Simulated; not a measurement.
SrCaMgSi2O7, one structure, two calculations

Cell: a Materials Project structure (computed, not necessarily an observed phase), atoms as given.

Space group P2_1 (No. 4); a = 5.1275, b = 8.0281, c = 8.0147 Å, β = 91.23°.

```csv
site,Wyckoff,site symmetry,x,y,z
Sr,2a,1,0.4897,0.1631,0.9144
Ca,2a,1,0.4987,0.8256,0.5797
Mg,2a,1,0.9996,0.5012,0.7476
Si7,2a,1,0.0589,0.3606,0.1181
Si9,2a,1,0.0659,0.6401,0.3973
O11,2a,1,0.8250,0.9978,0.7394
O13,2a,1,0.1941,0.4206,0.9444
O15,2a,1,0.2209,0.5838,0.5699
O17,2a,1,0.7923,0.3137,0.6609
O19,2a,1,0.7908,0.6889,0.8235
O21,2a,1,0.7436,0.3608,0.1176
O23,2a,1,0.7510,0.6438,0.3994
```

One atom of each set is listed.

First run. Method: Kohn–Sham DFT, PBE, plane waves and PAW, scalar-relativistic, 420 eV cutoff, Γ-centred 4×3×3 k-points, Fermi–Dirac smearing 0.02 eV.

```csv
site,V_zz (10²¹ V/m²),η
Sr,-6.10,0.19
Ca,-2.52,0.17
Mg,1.02,0.04
Si7,3.74,0.69
Si9,3.56,0.77
O11,6.81,0.35
O13,4.50,0.21
O15,4.18,0.07
O17,4.20,0.09
O19,4.43,0.19
O21,4.12,0.06
O23,4.02,0.13
```

Second run. The same atoms and settings, except that the functional is r2SCAN and the cutoff is 500 eV.

**Question.** What does the second run give?

**Answer.** 

```json
{"site": "Sr", "V_zz": "-6.28", "η": "0.21", "change of V_zz": "-0.18"}
{"site": "Ca", "V_zz": "-2.57", "η": "0.19", "change of V_zz": "-0.05"}
{"site": "Mg", "V_zz": "0.98", "η": "0.04", "change of V_zz": "-0.04"}
{"site": "Si7", "V_zz": "3.77", "η": "0.71", "change of V_zz": "+0.03"}
{"site": "Si9", "V_zz": "3.59", "η": "0.79", "change of V_zz": "+0.03"}
{"site": "O11", "V_zz": "6.77", "η": "0.35", "change of V_zz": "-0.04"}
{"site": "O13", "V_zz": "4.57", "η": "0.25", "change of V_zz": "+0.07"}
{"site": "O15", "V_zz": "4.28", "η": "0.08", "change of V_zz": "+0.10"}
{"site": "O17", "V_zz": "4.27", "η": "0.13", "change of V_zz": "+0.07"}
{"site": "O19", "V_zz": "4.53", "η": "0.22", "change of V_zz": "+0.10"}
{"site": "O21", "V_zz": "4.08", "η": "0.04", "change of V_zz": "-0.04"}
{"site": "O23", "V_zz": "3.95", "η": "0.11", "change of V_zz": "-0.07"}
```

The largest change of V_zz is on Sr, from -6.10 to -6.28. In per cent, |V_zz| changes by +3 on Sr, +2 on Ca, -4 on Mg, +1 on Si, -2 to +2 on O (all sites that start above 0.5).

Without spin–orbit coupling (the program notes it for Sr) the gradients can shift by some per cent, and by up to a factor of two, as the program warns.
For the second run: At this cell the principal stresses reach 5 GPa in size with r2SCAN, which can matter for small gradients. The largest force is 0.5 eV/Å, so the atoms aren't at the calculated equilibrium and relaxing them would move these values.

Run times: of two timed runs behind this (inputs of 24 atoms), the shorter took 42 s of wall time and the longer 81 s, on one thread of Intel Xeon 6975P-C (Granite Rapids). Launch command: `dft run input.yaml --threads 1 --pin off --max-ram 2560MiB --backend cpu --events-out ev --progress --plain --runs-dir out`. The hosts were shared with other jobs. The program was a development build.
